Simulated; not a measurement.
**In: the effect of target pressure**

Crystal: In.

```
In
1.0
    -1.88253    1.88253    1.88253
     1.88253   -1.88253    1.88253
     1.88253    1.88253   -1.88253
In
1
Direct
  0.00000 0.00000 0.00000
```

This isn't the form of In at room conditions, which is tetragonal.

Alike in all runs:

| Quantity | Value |
| --- | --- |
| Program | unnamed code |
| Task | relaxation of cell and atoms |
| Functional | PBEsol |
| Potentials or basis | all-electron LAPW, scalar-relativistic |
| Basis error allowed | 0.001 eV/atom |
| k mesh | 10 × 10 × 10 |
| Occupations | fermi-dirac, width 0.05 eV |
| Spin | no spin polarisation |

Each run relaxes the cell or the atoms first.

**Question.** One run gave: relaxed volume 23.52 Å³/atom. Which target pressure did it use?
A. 30 GPa
B. 10 GPa
C. 5 GPa
D. 0 GPa
E. 20 GPa

**Answer.** C.

```csv
target pressure,relaxed volume (Å³/atom)
0 GPa,25.76
5 GPa,23.52
10 GPa,22.11
20 GPa,20.22
30 GPa,18.95
```

Caveats: the volume moved by over 15 % (some runs).

Run times: 5 timed runs behind this (PBEsol cell relaxation) needed 7.3 to 11 s of wall time each (median 8.8 s), on one thread of Arm Neoverse V2. The hosts were shared with other jobs. The program was a development build.
